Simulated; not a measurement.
MnSnF6: converged, but where?

System: MnSnF6, the coordinates of a database entry, unrelaxed (space group R-3); the cell holds 8 atoms. Forces or pressure are large there, so the entry is far from the computed equilibrium and may be faulty or of a sample under other conditions. Source: COD entry 1537431; it may be a high-temperature, high-pressure or metastable form.

Method: development build ahead of 0.2.0, DFT, r2SCAN, PAW, plane waves, scalar-relativistic.

```yaml
crystal:
  lattice:
    - [2.70499839, 1.56173155, 4.712]
    - [-2.70499839, 1.56173155, 4.712]
    - [0.0, -3.1234631, 4.712]
  atoms:
    - { symbol: Sn, position: [0.0, 0.0, 0.0] }
    - { symbol: Mn, position: [0.5, 0.5, 0.5], spin: 4.5 }
    - { symbol: F, position: [0.421, 0.809, 0.019] }
    - { symbol: F, position: [0.019, 0.421, 0.809] }
    - { symbol: F, position: [0.809, 0.019, 0.421] }
    - { symbol: F, position: [0.579, 0.191, 0.981] }
    - { symbol: F, position: [0.981, 0.579, 0.191] }
    - { symbol: F, position: [0.191, 0.981, 0.579] }
magnetization:
  spin_polarized: true
hamiltonian:
  xc: r2scan
  pseudopotentials: { kind: paw }
basis:
  ecutwfc: 500
kpoints:
  mp_grid: { grid: [4, 4, 4] }
scf:
  occupations: { method: fermi_dirac, width: 0.1 }
  lower_state_search: "off"
output:
  forces: true
  stress: true
```

It took 25 s on 2 threads of Arm Neoverse V1, on a shared host, peak memory 0.92 GiB.

The end of the output:

```
SCF converged after 16 iterations
Magnetization: 5.0000 μB (38.0000 up, 33.0000 down)
Absolute magnetization: 5.0121 μB (∫|ρ↑−ρ↓|, with the PAW one-centre terms)
Spin contamination: 0.0058 ħ² per cell (⟨S²⟩ above its minimum at these occupations)
Per-site moments (μB) at R_I (Å): [(0.0010, 0.8460), (4.5653, 1.0075), (0.0109, 0.8460), (0.0109, 0.8460), (0.0109, 0.8460), (0.0109, 0.8460), (0.0109, 0.8460), (0.0109, 0.8460)]
Free energy (F): -14804.096345 eV
Harris-Foulkes:  -14804.096345 eV  (|F-HF|=4.91e-11)
Internal energy: -14804.096345 eV  (E = F + TS)
E sigma→0 (E₀):  -14804.096345 eV
Entropy (-TS):   -0.000000 eV (-0.000 meV/atom)
Fermi energy:    3.512732 eV
--- Forces (eV/Å), atoms counted from 1 ---
  atom   1  Sn     0.00000000     0.00000000     0.00000000
  atom   2  Mn     0.00000000     0.00000000    -0.00000000
  atom   3  F     -0.58914583    -1.28288618    -0.47586857
  atom   4  F      1.40558494     0.13122784    -0.47586857
  atom   5  F     -0.81643911     1.15165835    -0.47586857
  atom   6  F      0.58914583     1.28288618     0.47586857
  atom   7  F     -1.40558494    -0.13122784     0.47586857
  atom   8  F      0.81643911    -1.15165835     0.47586857
--- Stress (GPa, compression-positive) ---
      -15.024851      -0.000000      -0.000000
        0.000000     -15.024851      -0.000000
       -0.000000      -0.000000      -9.194697
  P = ⅓ Tr σ = -13.0815 GPa (-130.815 kbar)
```

A semilocal functional without U tends to delocalise d and f electrons, and can give a metal where the real compound is an insulator. Gaps of semilocal functionals run low against measured ones. With one magnetic atom in the cell its copies can only be parallel; orders in a larger cell may lie lower.

Site moments are taken inside atomic spheres and don't add up to the total.

Task: The run converged. Is this the lowest state of the cell, and if not, what lies lower and how is it reached?

Result: No lower state turned up: it is the lowest of 2 states reached by 9 converged runs, and the next lies 651 meV/atom higher (non-magnetic (no spin polarisation), no gap on the k-mesh). That doesn't prove a ground state. Orders that need a larger cell or non-collinear spins weren't tried.
